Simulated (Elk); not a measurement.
## MnO in Elk: the effect of functional

Crystal: MnO.

```
CELL_PARAMETERS angstrom
0.00000 2.22391 2.22391
2.22391 0.00000 2.22391
2.22391 2.22391 0.00000
ATOMIC_POSITIONS crystal
Mn 0.00000 0.00000 0.00000
O 0.50000 0.50000 0.50000
```

The cell is a database's computed one.

Alike in all runs:

```yaml
Program: Elk 11.2.3 (patched build)
Task: band structure
Potentials_or_basis: APW+lo
rgkmax: 8
k_mesh: 10 × 10 × 10
Occupations: fermi-dirac, width 0.05 eV
Spin: collinear spin, ferromagnetic start
Seed_fields_in_the_spheres: "[4.0, 0.0] a.u."
```

Question: One run gave: moment 4.60 μB. Which functional did it use?
A. PBEsol
B. TB-mBJ
C. LDA

Answer: C.

| functional | moment (μB) |
| --- | --- |
| PBEsol | 4.76 |
| LDA | 4.60 |
| TB-mBJ | 5.00 |

Caveats: no other magnetic states were tried; a cell with one magnetic atom can't hold antiferromagnetic order, which such compounds often take; this is a model potential without an energy functional, so only levels have meaning (some runs); the moments came out against the seed fields (some runs); their overall sign has no meaning (some runs).

Runs at the PBE level aren't shown here.

Wall times with 2 atoms in the input: PBEsol band structure, 57 s; LDA band structure, 61 s; TB-mBJ band structure, 4.6 min. They ran on 4 threads of Arm Neoverse V1. Launch command: `OMP_NUM_THREADS=4 elk`. This isn't a like-for-like benchmark. The hosts were shared with other jobs, which can slow a run.
